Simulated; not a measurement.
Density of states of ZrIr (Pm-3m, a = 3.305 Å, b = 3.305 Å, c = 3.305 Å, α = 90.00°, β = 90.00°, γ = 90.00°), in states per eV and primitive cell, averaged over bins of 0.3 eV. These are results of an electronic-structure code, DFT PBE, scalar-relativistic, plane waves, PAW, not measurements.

Plane waves to 420 eV, a k mesh through Γ of 12×12×12 on the computed 2-atom cell and Gaussian smearing (0.10 eV); no spin polarisation.

The cell is relaxed at this level. The states (both spins) are summed by tetrahedra on a 18×18×18 mesh at the self-consistent density. Energies are bin centres; the table starts no lower than −8 eV and ends at 6 eV, or lower where the solved bands end.

It is a metal at this level.

```
E − E_F (eV) total Zr 4d Ir 5d Zr 5s Ir 6s
       -7.90   0.06   0.00   0.00   0.03   0.02
       -7.60   0.11   0.00   0.00   0.06   0.04
       -7.30   0.14   0.00   0.00   0.08   0.05
       -7.00   0.18   0.00   0.00   0.09   0.07
       -6.70   0.23   0.01   0.01   0.11   0.09
       -6.40   0.29   0.01   0.01   0.13   0.11
       -6.10   0.37   0.03   0.03   0.15   0.15
       -5.80   0.90   0.23   0.18   0.18   0.28
       -5.50   1.38   0.40   0.34   0.17   0.42
       -5.20   1.64   0.46   0.56   0.12   0.45
       -4.90   1.75   0.55   0.87   0.11   0.20
       -4.60   2.39   0.68   1.43   0.16   0.09
       -4.30   3.18   0.78   2.06   0.24   0.06
       -4.00   2.08   0.49   1.34   0.17   0.03
       -3.70   3.95   0.86   2.93   0.04   0.04
       -3.40   4.18   0.91   3.13   0.01   0.05
       -3.10   2.95   0.59   2.23   0.02   0.06
       -2.80   4.03   0.61   3.11   0.05   0.16
       -2.50   3.70   0.61   2.79   0.08   0.11
       -2.20   2.37   0.48   1.60   0.11   0.08
       -1.90   1.91   0.43   1.20   0.12   0.06
       -1.60   0.87   0.31   0.34   0.10   0.04
       -1.30   0.56   0.17   0.24   0.06   0.03
       -1.00   0.48   0.16   0.20   0.04   0.02
       -0.70   0.44   0.19   0.19   0.02   0.02
       -0.40   1.31   0.36   0.83   0.02   0.07
       -0.10   1.98   0.70   1.02   0.08   0.11
        0.20   2.09   0.99   0.79   0.14   0.05
        0.50   2.30   1.26   0.72   0.14   0.04
        0.80   2.91   1.91   0.76   0.05   0.05
        1.10   2.85   1.90   0.64   0.05   0.07
        1.40   3.15   2.11   0.69   0.03   0.11
        1.70   2.30   1.69   0.38   0.03   0.08
        2.00   1.44   1.14   0.20   0.02   0.02
        2.30   1.03   0.79   0.15   0.03   0.02
        2.60   0.85   0.64   0.13   0.03   0.02
        2.90   0.89   0.66   0.13   0.03   0.02
        3.20   1.30   1.01   0.18   0.03   0.03
        3.50   2.18   1.70   0.31   0.05   0.05
        3.80   2.25   1.73   0.34   0.04   0.06
        4.10   1.93   1.49   0.29   0.04   0.03
        4.40   0.99   0.71   0.13   0.04   0.04
        4.70   0.56   0.25   0.05   0.08   0.07
        5.00   1.32   0.58   0.05   0.36   0.11
        5.30   1.07   0.37   0.05   0.24   0.13
        5.60   0.92   0.25   0.05   0.17   0.12
```

The columns after the total are the main Löwdin projections on the occupied valence shells of the potentials; 1 other is left out. The rest of the total lies in those, in shells that are empty in the free atom, which aren't projected, and between the atoms.

Spin-orbit coupling is left out, which matters for the bands of heavy elements.

Cost: 1 run of about 0.27 core-minutes, on Arm Neoverse V2 (shared hosts).